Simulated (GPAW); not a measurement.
Here is a GPAW 26.7.0 calculation.

The input run.py:

```python
from ase import Atoms
from ase.dft.bandgap import bandgap
from ase.io import write
from ase.units import Bohr, GPa
from gpaw import GPAW, PW
from gpaw.elf import elf_from_dft_calculation

atoms = Atoms(['Ag', 'O'],
              cell=[[0.0, 2.408, 2.408],
                    [2.408, 0.0, 2.408],
                    [2.408, 2.408, 0.0]],
              scaled_positions=[[0.0, 0.0, 0.0],
                                [0.75, 0.75, 0.75]],
              pbc=True)

calc = GPAW(mode=PW(800),
            xc='PBE',
            kpts={'size': (10, 10, 10), 'gamma': True},
            occupations={'name': 'fermi-dirac', 'width': 0.05},
            nbands=22,
            convergence={'density': 1e-05, 'energy': 1e-05},
            maxiter=150,
            txt='gpaw.txt')
atoms.calc = calc
energy = atoms.get_potential_energy()
forces = atoms.get_forces()
stress = atoms.get_stress()
calc.write('gs.gpw')
write('result.traj', atoms)
print(f'Energy: {energy:.6f} eV')
print('Forces (eV/A):')
print(forces.round(4))
print('Stress (GPa):', (stress / GPa).round(3))
print('Fermi level:', round(calc.get_fermi_level(), 4), 'eV')
print(f'Gap: {bandgap(calc)[0]:.4f} eV, direct: {bandgap(calc, direct=True)[0]:.4f} eV')

# fields on the real-space grid
write('density.cube', atoms, data=calc.get_pseudo_density() * Bohr**3)
write('potential.cube', atoms, data=calc.get_electrostatic_potential())
write('elf.cube', atoms, data=elf_from_dft_calculation(calc).data)
```

Potentials or basis: GPAW PAW data sets (gpaw-data 1.2.1), pw.

The run is started by

```sh
$ OMP_NUM_THREADS=1 python run.py
```

Estimate the band gap on the k mesh.

none (metal or under the smearing width).

What does it give for the pressure?

18.2 GPa.

Caveat: so large a pressure means that the cell lies far from this level's equilibrium, or that cutoff or potentials fall short; an odd number of electrons without spin polarisation forces a metal; a magnetic or distorted state may lie lower.

A run of the PBE single point behind this (2 atoms in its input) took 28 s on one thread of Intel Xeon 6975P-C (Granite Rapids). The host was shared, so the time is rough.
